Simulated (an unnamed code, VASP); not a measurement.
Ni in VASP and in the unnamed code

Contents of INCAR:

```
SYSTEM = Ni
ALGO = Normal
EDIFF = 1E-6
ENCUT = 520
GGA = PE
ISIF = 2
ISMEAR = 0
ISPIN = 2
LASPH = .True.
LCHARG = .True.
LELF = .True.
LMAXMIX = 4
LORBIT = 11
LREAL = .False.
LVHAR = .True.
LWAVE = .False.
MAGMOM = 2
NBANDS = 15
NELM = 150
PREC = Accurate
SIGMA = 0.1
```

KPOINTS

```
k-points
0
Gamma
  8 8 8
  0 0 0
```

Contents of POSCAR:

```
Ni
1.0
    0.0000000000      1.8609933629      1.8609933629
    1.8609933629      0.0000000000      1.8609933629
    1.8609933629      1.8609933629      0.0000000000
Ni
1
Direct
    0.0000000000      0.0000000000      0.0000000000
```

Input for the unnamed code:

```yaml
crystal:
  lattice:
    - [0.0, 1.8609933629, 1.8609933629]
    - [1.8609933629, 0.0, 1.8609933629]
    - [1.8609933629, 1.8609933629, 0.0]
  atoms:
    - { symbol: Ni, position: [0.0, 0.0, 0.0], spin: 2.0 }
basis:
  ecutwfc: 420
kpoints:
  mp_grid: { grid: [8, 8, 8] }
hamiltonian:
  xc: pbe
scf:
  occupations: { method: gaussian, width: 0.1 }
  lower_state_search: "off"
output:
  forces: true
  stress: true
  eigenvalues: true
  populations: true
magnetization:
  spin_polarized: true
```

Alike in both runs: task single point; functional PBE; k mesh 8 × 8 × 8; occupations gaussian, width 0.1 eV; collinear spin.

|  | VASP | unnamed code |
| --- | --- | --- |
| version | VASP 6.6.1 | unnamed code |
| potentials or method | VASP PAW PBE potentials, release 64 (Ni) | scalar-relativistic, plane waves, PAW |
| plane-wave cutoff (eV) | 520 | 420 |
| valence electrons in the cell | 10 | 18 |

VASP gave:

* gap on the k mesh at the Fermi level (eV): none
* pressure (GPa): -21.5
* net moment per atom (μB): 0.69
* size of the moment on the site where the two differ most (μB): 0.72

Q: Which values does the unnamed code return?

A: gap on the k mesh at the Fermi level (eV): none; pressure (GPa): -22.2; net moment per atom (μB): 0.70; size of the moment on the site where the two differ most (μB): 0.74.

Site moments also hang on the region over which each program counts them. A gap of «none» marks a metal or a gap that the smearing closes. The two sets of potentials don't hold the same shells in valence.

Caveats: the k mesh is coarse (spacing up to 0.37 Å⁻¹), so the values aren't converged; so large a pressure means that the cell lies far from this level's equilibrium, or that cutoff or potentials fall short (VASP).

Time and hardware:

- unnamed code: 0.91 s of wall time on 2 threads of an Arm Neoverse V1, started by `dft run input.yaml --threads 2 --pin off --max-ram 5120MiB --backend cpu --events-out ev --progress --plain --runs-dir out`.

Each run was timed once on a host shared with other jobs, which can slow it. A run may also have computed things that aren't shown. The unnamed code was a development build.
